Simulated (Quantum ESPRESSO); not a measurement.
# SnAs (Fm-3m) in Quantum ESPRESSO: settings compared

One crystal, SnAs, is run at these levels: LDA, r2SCAN; tasks: band structure, single point, equation of state.

Program: Quantum ESPRESSO 7.5. These are calculated values, not measurements. Logs are shortened: lines on timing, memory, paths and dates and some standing lists are left out, and cuts for length are marked.

### 1 The structure

The structure is cubic, space group Fm-3m (No. 225). The conventional cell has a = 5.681 Å, b = 5.681 Å, c = 5.681 Å, α = 90.00°, β = 90.00°, γ = 90.00°. Around Sn (site symmetry m-3m) lie 6 As at 2.84 Å. As (site symmetry m-3m) has 6 Sn at 2.84 Å as nearest neighbours.

### 2 Band structure, LDA

pw.in reads:

```
&CONTROL
  calculation = 'scf'
  prefix = 'pwscf'
  outdir = './tmp'
  pseudo_dir = './pseudo'
  tprnfor = .true.
  tstress = .true.
  disk_io = 'low'
/
&SYSTEM
  ibrav = 0
  nat = 2
  ntyp = 2
  ecutwfc = 68
  ecutrho = 544
  nbnd = 16
  occupations = 'smearing'
  smearing = 'fd'
  degauss = 0.00367493
/
&ELECTRONS
  conv_thr = 4d-10
  electron_maxstep = 120
  mixing_beta = 0.5
/
ATOMIC_SPECIES
Sn   118.7100 sn_lda_v1.4.uspp.F.UPF
As    74.9216 as_lda_v1.uspp.F.UPF
CELL_PARAMETERS angstrom
   0.0000000000    2.8405000000    2.8405000000
   2.8405000000    0.0000000000    2.8405000000
   2.8405000000    2.8405000000    0.0000000000
ATOMIC_POSITIONS crystal
Sn     0.0000000000    0.0000000000    0.0000000000
As     0.5000000000    0.5000000000    0.5000000000
K_POINTS automatic
8 8 8 0 0 0
```

bands.in reads:

```
&CONTROL
  calculation = 'bands'
  prefix = 'pwscf'
  outdir = './tmp'
  pseudo_dir = './pseudo'
  disk_io = 'low'
  verbosity = 'high'
/
&SYSTEM
  ibrav = 0
  nat = 2
  ntyp = 2
  ecutwfc = 68
  ecutrho = 544
  nbnd = 16
  occupations = 'smearing'
  smearing = 'fd'
  degauss = 0.00367493
/
&ELECTRONS
  conv_thr = 1d-08
  electron_maxstep = 120
  mixing_beta = 0.5
  diago_full_acc = .true.
  startingwfc = 'random'
/
ATOMIC_SPECIES
Sn   118.7100 sn_lda_v1.4.uspp.F.UPF
As    74.9216 as_lda_v1.uspp.F.UPF
CELL_PARAMETERS angstrom
   0.0000000000    2.8405000000    2.8405000000
   2.8405000000    0.0000000000    2.8405000000
   2.8405000000    2.8405000000    0.0000000000
ATOMIC_POSITIONS crystal
Sn     0.0000000000    0.0000000000    0.0000000000
As     0.5000000000    0.5000000000    0.5000000000
K_POINTS crystal
60
 0.0000000000  0.0000000000  0.0000000000 1
 0.0625000000  0.0000000000  0.0625000000 1
 0.1250000000  0.0000000000  0.1250000000 1
 0.1875000000  0.0000000000  0.1875000000 1
 0.2500000000  0.0000000000  0.2500000000 1
 0.3125000000  0.0000000000  0.3125000000 1
 0.3750000000  0.0000000000  0.3750000000 1
 0.4375000000  0.0000000000  0.4375000000 1
 0.5000000000  0.0000000000  0.5000000000 1
 0.5000000000  0.0625000000  0.5625000000 1
 0.5000000000  0.1250000000  0.6250000000 1
 0.5000000000  0.1875000000  0.6875000000 1
 0.5000000000  0.2500000000  0.7500000000 1
 0.4375000000  0.3125000000  0.7500000000 1
 0.3750000000  0.3750000000  0.7500000000 1
 0.3375000000  0.3375000000  0.6750000000 1
 0.3000000000  0.3000000000  0.6000000000 1
 0.2625000000  0.2625000000  0.5250000000 1
 0.2250000000  0.2250000000  0.4500000000 1
 0.1875000000  0.1875000000  0.3750000000 1
 0.1500000000  0.1500000000  0.3000000000 1
 0.1125000000  0.1125000000  0.2250000000 1
 0.0750000000  0.0750000000  0.1500000000 1
 0.0375000000  0.0375000000  0.0750000000 1
 0.0000000000  0.0000000000  0.0000000000 1
 0.0625000000  0.0625000000  0.0625000000 1
 0.1250000000  0.1250000000  0.1250000000 1
 0.1875000000  0.1875000000  0.1875000000 1
 0.2500000000  0.2500000000  0.2500000000 1
 0.3125000000  0.3125000000  0.3125000000 1
 0.3750000000  0.3750000000  0.3750000000 1
 0.4375000000  0.4375000000  0.4375000000 1
 0.5000000000  0.5000000000  0.5000000000 1
 0.5250000000  0.4500000000  0.5250000000 1
 0.5500000000  0.4000000000  0.5500000000 1
 0.5750000000  0.3500000000  0.5750000000 1
 0.6000000000  0.3000000000  0.6000000000 1
 0.6250000000  0.2500000000  0.6250000000 1
 0.5833333333  0.2500000000  0.6666666667 1
 0.5416666667  0.2500000000  0.7083333333 1
 0.5000000000  0.2500000000  0.7500000000 1
 0.5000000000  0.2857142857  0.7142857143 1
 0.5000000000  0.3214285714  0.6785714286 1
 0.5000000000  0.3571428571  0.6428571429 1
 0.5000000000  0.3928571429  0.6071428571 1
 0.5000000000  0.4285714286  0.5714285714 1
 0.5000000000  0.4642857143  0.5357142857 1
 0.5000000000  0.5000000000  0.5000000000 1
 0.4821428571  0.4821428571  0.5357142857 1
 0.4642857143  0.4642857143  0.5714285714 1
 0.4464285714  0.4464285714  0.6071428571 1
 0.4285714286  0.4285714286  0.6428571429 1
 0.4107142857  0.4107142857  0.6785714286 1
 0.3928571429  0.3928571429  0.7142857143 1
 0.3750000000  0.3750000000  0.7500000000 1
 0.6250000000  0.2500000000  0.6250000000 1
 0.5937500000  0.1875000000  0.5937500000 1
 0.5625000000  0.1250000000  0.5625000000 1
 0.5312500000  0.0625000000  0.5312500000 1
 0.5000000000  0.0000000000  0.5000000000 1
```

Potentials or basis: GBRV 1.5 LDA.

On the command line:

```bash
$ OMP_NUM_THREADS=1 mpirun -n 2 pw.x -nk 2 -in pw.in > pw.out
$ OMP_NUM_THREADS=1 mpirun -n 2 pw.x -nk 2 -in bands.in > bands.out
```

pw.out:

```text
This program is part of the open-source Quantum ESPRESSO suite
     for quantum simulation of materials; please cite
         "P. Giannozzi et al., J. Phys.:Condens. Matter 21 395502 (2009);
         "P. Giannozzi et al., J. Phys.:Condens. Matter 29 465901 (2017);
         "P. Giannozzi et al., J. Chem. Phys. 152 154105 (2020);
     in publications or presentations arising from this work. More details at

     Message from routine setup:
     using ibrav=0 with symmetry is DISCOURAGED, use correct ibrav instead

     K-points division:     npool     =       2
     Subspace diagonalization in iterative solution of the eigenvalue problem:
     a serial algorithm will be used

     G-vector sticks info
     --------------------
     sticks:   dense  smooth     PW     G-vecs:    dense   smooth      PW
     Sum        2161    1069    313                66299    23409    3839

     Using Slab Decomposition

     bravais-lattice index     =            0
     lattice parameter (alat)  =       7.5912  a.u.
     unit-cell volume          =     309.3221 (a.u.)^3
     number of atoms/cell      =            2
     number of atomic types    =            2
     number of electrons       =        19.00
     number of Kohn-Sham states=           16
     kinetic-energy cutoff     =      68.0000  Ry
     charge density cutoff     =     544.0000  Ry
     scf convergence threshold =      4.0E-10
     mixing beta               =       0.5000
     number of iterations used =            8  plain     mixing
     Exchange-correlation= SLA  PZ   NOGX NOGC
                           (   1   1   0   0   0   0   0)

     celldm(1)=   7.591169  celldm(2)=   0.000000  celldm(3)=   0.000000
     celldm(4)=   0.000000  celldm(5)=   0.000000  celldm(6)=   0.000000

     crystal axes: (cart. coord. in units of alat)
               a(1) = (   0.000000   0.707107   0.707107 )
               a(2) = (   0.707107   0.000000   0.707107 )
               a(3) = (   0.707107   0.707107   0.000000 )

     reciprocal axes: (cart. coord. in units 2 pi/alat)
               b(1) = ( -0.707107  0.707107  0.707107 )
               b(2) = (  0.707107 -0.707107  0.707107 )
               b(3) = (  0.707107  0.707107 -0.707107 )

     PseudoPot. # 1 for Sn read from file:
     sn_lda_v1.4.uspp.F.UPF
     Pseudo is Ultrasoft + core correction, Zval = 14.0
     Generated by new atomic code, or converted to UPF format
     Using radial grid of  891 points,  6 beta functions with:
                l(1) =   0
                l(2) =   0
                l(3) =   1
                l(4) =   1
                l(5) =   2
                l(6) =   2
     Q(r) pseudized with  8 coefficients,  rinner =    1.350   1.350   1.350
                                                       1.350   1.350

     PseudoPot. # 2 for As read from file:
     as_lda_v1.uspp.F.UPF
     Pseudo is Ultrasoft + core correction, Zval =  5.0
     Generated by new atomic code, or converted to UPF format
     Using radial grid of  875 points,  6 beta functions with:
                l(1) =   0
                l(2) =   0
                l(3) =   1
                l(4) =   1
                l(5) =   2
                l(6) =   2
     Q(r) pseudized with  8 coefficients,  rinner =    1.300   1.300   1.300
                                                       1.300   1.300

     atomic species   valence    mass     pseudopotential
     Sn               14.00   118.71000     Sn( 1.00)
     As                5.00    74.92160     As( 1.00)

     48 Sym. Ops., with inversion, found

   Cartesian axes

     site n.     atom                  positions (alat units)
         1        Sn     tau(   1) = (   0.0000000   0.0000000   0.0000000  )
         2        As     tau(   2) = (   0.7071068   0.7071068   0.7071068  )

     number of k points=    29  Fermi-Dirac smearing, width (Ry)=  0.0037
                       cart. coord. in units 2pi/alat
        k(    1) = (   0.0000000   0.0000000   0.0000000), wk =   0.0039062
        k(    2) = (   0.0883883   0.0883883  -0.0883883), wk =   0.0312500
        k(    3) = (   0.1767767   0.1767767  -0.1767767), wk =   0.0312500
        k(    4) = (   0.2651650   0.2651650  -0.2651650), wk =   0.0312500
        k(    5) = (  -0.3535534  -0.3535534   0.3535534), wk =   0.0156250
        k(    6) = (   0.1767767   0.0000000   0.0000000), wk =   0.0234375
[... 21 lines left out ...]
        k(   28) = (  -0.7071068   0.1767767  -0.0000000), wk =   0.0468750
        k(   29) = (  -0.7071068   0.3535534   0.0000000), wk =   0.0234375

     Dense  grid:    66299 G-vectors     FFT dimensions: (  60,  60,  60)

     Smooth grid:    23409 G-vectors     FFT dimensions: (  40,  40,  40)

     Initial potential from superposition of free atoms

     starting charge      17.9998, renormalised to      19.0000
     Starting wfcs are   13 randomized atomic wfcs +    3 random wfcs

     Self-consistent Calculation

     iteration #  1     ecut=    68.00 Ry     beta= 0.50
     Davidson diagonalization with overlap
     ethr =  1.00E-02,  avg # of iterations =  8.4

     total energy              =    -198.48357128 Ry
     estimated scf accuracy    <       0.84767750 Ry
[... 57 lines left out ...]
     iteration # 10     ecut=    68.00 Ry     beta= 0.50
     Davidson diagonalization with overlap
     ethr =  2.93E-12,  avg # of iterations =  5.9

     End of self-consistent calculation

          k = 0.0000 0.0000 0.0000 (  2891 PWs)   bands (ev):

   -11.8105 -11.8105 -11.7967 -11.7967 -11.7967  -3.7267   6.9701   8.5486
     8.5486   8.5486  15.1899  15.1899  15.1899  15.7606  15.7606  15.7606

          k = 0.0884 0.0884-0.0884 (  2903 PWs)   bands (ev):
[... 16 lines left out ...]
   -11.8265 -11.8265 -11.7935 -11.7720 -11.7720  -1.5739   0.9926   9.0531
     9.0531  10.5028  10.9861  10.9861  12.0886  19.6104  20.8805  20.8808

          k = 0.1768 0.0000 0.0000 (  2902 PWs)   bands (ev):

   -11.8170 -11.8083 -11.7989 -11.7916 -11.7916  -3.4717   5.6158   8.0995
     8.0995  10.3954  12.5083  14.6519  15.1164  15.1164  17.0775  17.0775

          k = 0.2652 0.0884-0.0884 (  2913 PWs)   bands (ev):
[... 21 lines left out ...]
   -11.8216 -11.8199 -11.7935 -11.7834 -11.7788  -2.5652   3.0252   7.0848
     9.2723  11.2215  11.4452  11.5028  14.6667  16.6239  17.1777  19.9075

          k = 0.0000-0.1768 0.1768 (  2912 PWs)   bands (ev):

   -11.8171 -11.8134 -11.7959 -11.7910 -11.7864  -3.2221   4.5802   7.6070
     9.0682  10.5738  12.5888  12.6755  14.6084  16.2589  16.2825  17.9083

          k = 0.3536 0.0000 0.0000 (  2906 PWs)   bands (ev):

   -11.8352 -11.8040 -11.8028 -11.7790 -11.7790  -2.7288   4.3070   7.2301
     7.2301   8.5744  13.4117  13.8032  15.7255  15.7255  19.6536  19.6539

          k = 0.4419 0.0884-0.0884 (  2927 PWs)   bands (ev):
[... 11 lines left out ...]
   -11.8386 -11.8161 -11.7875 -11.7786 -11.7707  -1.1984   1.6924   5.3091
     7.7671   8.8577  13.0315  13.5937  16.3076  17.3089  19.0293  19.2063

          k = 0.0000-0.3536 0.3536 (  2952 PWs)   bands (ev):

   -11.8284 -11.8205 -11.7877 -11.7790 -11.7778  -1.8651   2.3289   5.7180
     8.6561   9.8852  11.9624  12.7547  15.4909  17.7683  18.0808  19.9942

          k = 0.5303-0.0000 0.0000 (  2922 PWs)   bands (ev):

   -11.8568 -11.8092 -11.7973 -11.7659 -11.7659  -1.6588   3.6144   5.6245
     6.5379   6.5379  12.6420  16.7149  16.7149  17.0292  20.7176  22.4148

          k =-0.0884-0.6187 0.6187 (  2929 PWs)   bands (ev):

   -11.8601 -11.8072 -11.7990 -11.7644 -11.7628  -1.1276   3.1270   4.4191
     6.5138   6.9415  13.0003  16.2048  16.5032  18.0881  22.1134  22.1349

          k = 0.0000-0.5303 0.5303 (  2932 PWs)   bands (ev):

   -11.8521 -11.8062 -11.7980 -11.7704 -11.7653  -0.8971   2.3069   4.2376
     6.9354   7.8020  14.2401  14.7542  15.8946  17.4988  20.3176  20.7375

          k =-0.7071 0.0000 0.0000 (  2954 PWs)   bands (ev):

   -11.8667 -11.8114 -11.7951 -11.7604 -11.7604  -0.9945   3.7029   4.0009
     6.2847   6.2847  12.3840  17.2865  17.2865  18.8325  21.6049  23.8843

          k = 0.3536 0.1768 0.0000 (  2924 PWs)   bands (ev):

   -11.8315 -11.8105 -11.7986 -11.7794 -11.7776  -2.5002   3.3916   6.6888
     8.1755   9.4032  12.7624  13.7442  14.2473  16.1715  18.7849  20.3152

          k =-0.2652-0.4419 0.6187 (  2936 PWs)   bands (ev):
[... 16 lines left out ...]
   -11.8486 -11.8089 -11.7946 -11.7766 -11.7633  -0.9663   2.2222   4.8216
     5.7559   9.3466  12.8922  14.7964  16.7116  17.3297  19.0318  22.4543

          k = 0.0000-0.3536 0.5303 (  2936 PWs)   bands (ev):

   -11.8421 -11.8136 -11.7861 -11.7836 -11.7664  -1.1036   2.0345   4.9833
     6.2674  10.2922  11.6896  15.5067  15.7870  17.7386  18.1501  20.9934

          k =-0.7071 0.1768-0.0000 (  2922 PWs)   bands (ev):

   -11.8589 -11.8042 -11.8012 -11.7681 -11.7604  -0.8983   3.0438   3.9708
     5.7188   8.0220  13.4136  14.8413  17.6167  17.9867  20.5758  22.7014

          k =-0.7071 0.3536 0.0000 (  2936 PWs)   bands (ev):

   -11.8488 -11.8096 -11.7865 -11.7865 -11.7604  -0.7859   2.4342   4.7197
     4.7197  10.5924  11.8201  15.7157  15.7157  18.6156  18.6156  23.1687

     the Fermi energy is     9.5305 ev

!    total energy              =    -198.72099839 Ry
     estimated scf accuracy    <          1.8E-10 Ry
     smearing contrib. (-TS)   =      -0.00073976 Ry
     internal energy E=F+TS    =    -198.72025863 Ry

     The total energy is F=E-TS. E is the sum of the following terms:
     one-electron contribution =     -58.73646613 Ry
     hartree contribution      =      42.18564779 Ry
     xc contribution           =     -73.57520456 Ry
     ewald contribution        =    -108.59423573 Ry

     convergence has been achieved in  10 iterations

     Forces acting on atoms (cartesian axes, Ry/au):

     atom    1 type  1   force =     0.00000000    0.00000000    0.00000000
     atom    2 type  2   force =     0.00000000    0.00000000    0.00000000

     Total force =     0.000000     Total SCF correction =     0.000000

     Computing stress (Cartesian axis) and pressure

          total   stress  (Ry/bohr**3)                   (kbar)     P=       -3.27
  -0.00002220   0.00000000   0.00000000           -3.27        0.00        0.00
   0.00000000  -0.00002220   0.00000000            0.00       -3.27        0.00
   0.00000000   0.00000000  -0.00002220            0.00        0.00       -3.27

=------------------------------------------------------------------------------=
   JOB DONE.
=------------------------------------------------------------------------------=
```

Wall time 69 s (2 MPI ranks of Arm Neoverse V2, shared host); peak memory 0.36 GiB.

What came out:

- Free energy: -2703.7369 eV
- Pressure: -0.3 GPa
- Band gap on the k mesh: none (metal or under the smearing width)

Levels at the corners of the path, in eV from the Fermi level:
| point | band 6 | band 7 | band 8 | band 9 | band 10 | band 11 | band 12 | band 13 | band 14 | band 15 |
| --- | --- | --- | --- | --- | --- | --- | --- | --- | --- | --- |
| Γ | -13.26 | -2.56 | -0.98 | -0.98 | -0.98 | 5.66 | 5.66 | 5.66 | 6.23 | 6.23 |
| X | -10.52 | -5.83 | -5.53 | -3.25 | -3.25 | 2.85 | 7.76 | 7.76 | 9.30 | 12.07 |
| W | -10.32 | -7.10 | -4.81 | -4.81 | 1.06 | 2.29 | 6.19 | 6.19 | 9.09 | 9.09 |
| K | -10.43 | -7.22 | -5.29 | -2.60 | -1.73 | 4.71 | 5.22 | 6.36 | 7.97 | 10.79 |
| Γ | -13.26 | -2.56 | -0.98 | -0.98 | -0.98 | 5.66 | 5.66 | 5.66 | 6.23 | 6.23 |
| L | -11.10 | -8.54 | -0.48 | -0.48 | 0.97 | 1.46 | 1.46 | 2.56 | 10.08 | 11.35 |
| U | -10.43 | -7.22 | -5.29 | -2.60 | -1.73 | 4.71 | 5.22 | 6.36 | 7.97 | 10.79 |
| W | -10.32 | -7.10 | -4.81 | -4.81 | 1.06 | 2.29 | 6.19 | 6.19 | 9.09 | 9.09 |
| L | -11.10 | -8.54 | -0.48 | -0.48 | 0.97 | 1.46 | 1.46 | 2.56 | 10.08 | 11.35 |
| K | -10.43 | -7.22 | -5.29 | -2.60 | -1.73 | 4.71 | 5.22 | 6.36 | 7.97 | 10.79 |
| U | -10.43 | -7.22 | -5.29 | -2.60 | -1.73 | 4.71 | 5.22 | 6.36 | 7.97 | 10.79 |
| X | -10.52 | -5.83 | -5.53 | -3.25 | -3.25 | 2.85 | 7.76 | 7.76 | 9.30 | 12.07 |

Caveat: some levels on the path didn't converge; spin-orbit coupling is left out, which moves the levels of the heavy elements.

### 3 Band structure, r2SCAN

Edit pw.in of step 2 so:

```diff
@@ -13,5 +13,5 @@
   ntyp = 2
-  ecutwfc = 68
-  ecutrho = 544
+  ecutwfc = 70
   nbnd = 16
+  input_dft = 'r2scan'
   occupations = 'smearing'
@@ -19,5 +19,6 @@
   degauss = 0.00367493
+  nosym = .true.
 /
 &ELECTRONS
-  conv_thr = 4d-10
+  conv_thr = 1d-08
   electron_maxstep = 120
@@ -26,4 +27,4 @@
 ATOMIC_SPECIES
-Sn   118.7100 sn_lda_v1.4.uspp.F.UPF
-As    74.9216 as_lda_v1.uspp.F.UPF
+Sn   118.7100 Sn_ONCV_PBE-1.2.upf
+As    74.9216 As_ONCV_PBE-1.2.upf
 CELL_PARAMETERS angstrom
@@ -36,2 +37,2 @@
 K_POINTS automatic
-8 8 8 0 0 0
+6 6 6 0 0 0
```

Edit bands.in of step 2 so:

```diff
@@ -12,5 +12,5 @@
   ntyp = 2
-  ecutwfc = 68
-  ecutrho = 544
+  ecutwfc = 70
   nbnd = 16
+  input_dft = 'r2scan'
   occupations = 'smearing'
@@ -18,2 +18,3 @@
   degauss = 0.00367493
+  nosym = .true.
 /
@@ -27,4 +28,4 @@
 ATOMIC_SPECIES
-Sn   118.7100 sn_lda_v1.4.uspp.F.UPF
-As    74.9216 as_lda_v1.uspp.F.UPF
+Sn   118.7100 Sn_ONCV_PBE-1.2.upf
+As    74.9216 As_ONCV_PBE-1.2.upf
 CELL_PARAMETERS angstrom
```

Potentials or basis: SG15 PBE 1.2.

On the command line:

```bash
$ OMP_NUM_THREADS=1 mpirun -n 2 pw.x -nk 2 -in pw.in > pw.out
$ OMP_NUM_THREADS=1 mpirun -n 2 pw.x -nk 2 -in bands.in > bands.out
```

Wall time 4.1 min (2 MPI ranks of Arm Neoverse V2, shared host); peak memory 0.24 GiB.

It converged, with:

| Quantity | Value |
| --- | --- |
| Free energy | -1804.1960 eV |
| Pressure | 2.5 GPa |
| Band gap on the k mesh | none (metal or under the smearing width) |

Levels at the corners of the path, in eV from the Fermi level:
```
point  band 6  band 7  band 8  band 9  band 10  band 11  band 12  band 13
    Γ  -13.72   -2.41   -0.91   -0.91    -0.91     6.14     6.14     6.14
    X  -10.85   -5.86   -5.64   -3.24    -3.24     3.55     8.40     8.40
    W  -10.64   -7.29   -4.81   -4.81     1.29     2.63     6.96     6.96
    K  -10.76   -7.41   -5.30   -2.55    -1.58     5.38     5.69     7.00
    Γ  -13.72   -2.41   -0.91   -0.91    -0.91     6.14     6.14     6.14
    L  -11.49   -8.76   -0.29   -0.29     1.47     1.71     1.71     2.88
    U  -10.76   -7.41   -5.30   -2.55    -1.58     5.38     5.69     7.00
    W  -10.64   -7.29   -4.81   -4.81     1.29     2.63     6.96     6.96
    L  -11.49   -8.76   -0.29   -0.29     1.47     1.71     1.71     2.88
    K  -10.76   -7.41   -5.30   -2.55    -1.58     5.38     5.69     7.00
    U  -10.76   -7.41   -5.30   -2.55    -1.58     5.38     5.69     7.00
    X  -10.85   -5.86   -5.64   -3.24    -3.24     3.55     8.40     8.40
```

Caveat: the k mesh is coarse; the potentials were made for another functional, which shifts forces and pressure; spin-orbit coupling is left out, which moves the levels of the heavy elements.

(Continued in part 2 of 2.)
